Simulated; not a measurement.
A 3-atom cell of Se (P3_121) from a materials database, relaxed with r2SCAN+rVV10, was run under altered settings. All numbers are computed, without spin polarisation but where a row says otherwise.

```
Se
1.0
     4.29266    0.00000    0.00000
    -2.14633    3.71755    0.00000
     0.00000    0.00000    5.04085
Se
3
Direct
  0.22847 0.00000 0.33333
  0.00000 0.22847 0.66667
  0.77153 0.77153 0.00000
```

The base run's other keys:
```yaml
kpoints:
  mp_grid: { grid: [6, 6, 4] }
hamiltonian:
  xc: r2scan
scf:
  occupations: { method: fixed }
  n_extra_bands: 4
```

It takes 6 iterations with 2053 plane waves at 500 eV and 24 k points, and leaves a mean stress of +0.84 GPa. The gap over this mesh is 1.074 eV. It ran on 4 threads of Arm Neoverse N1, on a shared host.

Outcomes, with energy and stress as changes against the base:
```
                                    setting            outcome  ΔF (meV/atom)  Δ mean stress (GPa)  gap on the mesh (eV)  iterations  wall time
              scf.occupations: gaussian 0.5          converged           -0.4                +0.01                 1.075           6      5.2 s
hamiltonian.xc: pbesol (cutoff then 420 eV)          converged              –                -1.27                 0.793           6      2.1 s
              scf.occupations: gaussian 0.2          converged            0.0                 0.00                 1.074           6      5.2 s
            kpoints.mp_grid.grid: [3, 3, 3]          converged           +4.4                +0.07                 1.702           6      2.5 s
                         basis.ecutwfc: 300  converged, warned            +36                +0.01                 1.070           6      2.6 s
               scf.occupations: tetrahedron  converged, warned            0.0                    –                 1.074           6      5.2 s
       scf.convergence.dr2_threshold: 1e-12          converged            0.0                 0.00                 1.074          10      7.6 s
    scf.occupations: methfessel_paxton 0.05          converged            0.0                 0.00                 1.074           6      5.2 s
                      scf.mixing.beta: 0.05          converged            0.0                 0.00                 1.074           7      5.9 s
                       scf.n_extra_bands: 1          converged            0.0                 0.00                 1.074           6      4.9 s
                    basis.ecutrho_ratio: 12          converged            0.0                 0.00                 1.074           6      9.2 s
                            scf.max_iter: 1      not converged              –                    –                     –           1      2.4 s
```
A dash marks a value that wasn't obtained or can't be compared. Stress is positive in compression. The base took 5.2 s.

- hamiltonian.xc: pbesol. The cutoff follows the functional, from 500 to 420 eV. The mean stress moves by -1.27 GPa and the gap on the mesh by -0.281 eV (to 0.793). It's another functional on the same cell, so totals aren't comparable.
- kpoints.mp_grid.grid: [3, 3, 3]. The free energy moves by +4.4 meV an atom, the mean stress by +0.07 GPa and the gap on the mesh by +0.628 eV (to 1.702). The gap changes mostly because other points are sampled; a mesh that misses a band edge overestimates it. The mesh is too coarse.
- basis.ecutwfc: 300. 939 plane waves in place of 2053. The free energy moves by +36 meV an atom, the mean stress by +0.01 GPa and the gap on the mesh by -0.004 eV (to 1.070). The basis is too small: these are errors of the cutoff. Warned: cutoff below recommended.
- scf.occupations: tetrahedron. Energy, stress and gap stay within 1 meV an atom, 0.1 GPa and 0.005 eV of the base. Warned: band table not solved further, tetrahedron derivatives may miss energy slope.
- scf.max_iter: 1. The calculation stopped without meeting its thresholds. It stopped after 1 iteration; the base needs 6. Nothing that it printed is a property of the solid. Error: did not converge after 1 iteration: onsite_residual = 1.11e-2 (threshold 1.00e-7), under the density mixer `msr1`, which `scf.mixing.algorithm: auto` chose by the deck's other keys (type `scf.mixing.algorithm: msr1` to keep it) […]

Within 1 meV an atom, 0.1 GPa and 0.005 eV of the base stay: scf.occupations: gaussian 0.5; scf.occupations: gaussian 0.2; scf.occupations: tetrahedron; scf.convergence.dr2_threshold: 1e-12; scf.occupations: methfessel_paxton 0.05; scf.mixing.beta: 0.05; scf.n_extra_bands: 1; basis.ecutrho_ratio: 12.

Spin-orbit coupling is left out.
